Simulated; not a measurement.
## RuSe2: vacancies and the chemical potential

Method: DFT PBE, scalar-relativistic, plane waves, PAW.

Cutoff 420 eV; k points 5×5×5 on the computed 23-atom cell (Γ-centred); Gaussian smearing, width 0.10 eV; no spin polarisation.

The ordered crystal (Pa-3, 17.98 Å³/atom, a gap on the mesh of 0.29 eV), relaxed at this level:

```
Ru Se
1.0
     5.99772    0.00000    0.00000
     0.00000    5.99772    0.00000
     0.00000    0.00000    5.99772
Ru Se
4 8
Direct
  0.00000 0.00000 0.00000
  0.50000 0.00000 0.50000
  0.50000 0.50000 0.00000
  0.00000 0.50000 0.50000
  0.37915 0.37915 0.37915
  0.12085 0.62085 0.87915
  0.87915 0.12085 0.62085
  0.62085 0.87915 0.12085
  0.62085 0.62085 0.62085
  0.87915 0.37915 0.12085
  0.12085 0.87915 0.37915
  0.37915 0.12085 0.87915
```

The crystal stands on its own mesh of 6×6×6. The changed cells were relaxed on coarser meshes and computed once more on meshes like the one named, which can leave forces up to 0.25 eV/Å.

The crystal forms from the elements' standard states with -0.416 eV/atom, or -0.62 eV per Se. From a supercell of 24 atoms neutral Se atoms were removed at random and the cells relaxed:

```csv
Se removed,"energy a vacancy, Se-rich (eV)",volume / perfect,gap on mesh (eV)
1,3.45,0.992,0.19
2,3.32,0.983,0.18
3,3.16,0.975,0.00
```

Task: Over what range can the formation energy of the neutral Se vacancy move?

Result: With k vacancies in the cell, E_v = [E(defect cell) − E(perfect cell)]/k + μ(Se). With μ counted from the standard state, the compound is stable against the two elements for -0.62 eV ≤ Δμ ≤ 0, so for the most dilute cell E_v runs from 3.45 eV (Se-rich) to 3.45 − 0.62 = 2.83 eV (Ru-rich). At 1000 K the site fraction 1/[1 + exp(E_v/k_BT)] spans 4e-18 to 5e-15. Other phases of the two elements can narrow the range. Vacancies of Ru, antisites and interstitials weren't computed and can be far cheaper. Even the most dilute cell lacks 6.2 % of its Se, far from an isolated defect.

With 3 vacancies the cost is 3.16 eV each against 3.45 eV: in these draws vacancies lower each other's cost, a drive to cluster or to part into a phase poorer in Se.

An odd mesh misses points on the zone edge, so a gap read on it can be too wide.

Cost: 6 runs of about 56 core-minutes in all (earlier runs that led there not counted), on Intel Xeon Platinum 8375C (Ice Lake) (shared hosts).